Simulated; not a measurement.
## SiO2 — ¹⁷O NMR of the central transition

Cell: a COD entry whose atoms were relaxed with PBE, the cell held.

Space group P3_121 (No. 152); a = 4.7750, c = 5.3046 Å, γ = 120.00°.

```
site  Wyckoff  site symmetry       x       y       z
  Si       3b            .2.  0.4551  0.0000  0.8333
   O       6c              1  0.4031  0.2910  0.7335
```

One atom of each set is listed.

Level of theory: DFT, PBE, plane waves and PAW, scalar-relativistic, 420 eV cutoff, Γ-centred 7×7×6 k-points, Fermi–Dirac smearing 0.02 eV.

¹⁷O has I = 5/2 and Q = -25.58 mb (Pyykkö 2018); at 9.4 T its Larmor frequency is ν₀ = 54.3 MHz. Only the quadrupole interaction is simulated: positions count from each site's isotropic chemical shift, and shift anisotropy, dipolar and J coupling are left out.

Q: Simulate the second-order pattern (static powder, Gaussian broadening 0.8 kHz) of site O (2 Si at 1.62–1.63 Å, angle 135°).

A: The calculation gives C_Q = -5.40 MHz and η = 0.34, so ν_Q = 0.810 MHz and the centre of gravity lies at -61.7 ppm (-3.35 kHz).

offset (kHz), height and a bar:
```
   -15.78          0 
   -14.99          4 #
   -14.19         32 #########
   -13.40         46 ##############
   -12.60         48 ##############
   -11.81         51 ###############
   -11.01         54 ################
   -10.22         57 #################
    -9.42         62 ###################
    -8.63         69 #####################
    -7.83         83 #########################
    -7.04        100 ##############################
    -6.24         83 #########################
    -5.45         71 #####################
    -4.65         65 ####################
    -3.86         62 ###################
    -3.06         60 ##################
    -2.27         59 ##################
    -1.47         58 #################
    -0.68         58 #################
     0.12         55 ################
     0.91         48 ##############
     1.70         50 ###############
     2.50         55 #################
     3.29         64 ###################
     4.09         87 ##########################
     4.88         94 ############################
     5.68         58 ##################
     6.47         47 ##############
     7.27         31 #########
     8.06          4 #
     8.86          0
```

At O V_zz runs parallel to the line that joins its two neighbours (within 1°).

At this cell the PBE pressure is 6 GPa, so with PBE the cell would grow if it were relaxed. The cell is 7 % smaller than that of α-quartz at ambient conditions, so the entry probably stands for a crystal under pressure.

The relaxation (6 steps) took 13 s of wall time (41 s of CPU time) and 0.53 GiB at its peak, on 4 threads of Intel Xeon Platinum 8488C (Sapphire Rapids) (x86_64; 16 cores open to the job, memory cap 8.0 GiB, no GPU), a shared host with a load of 0.2 a core.
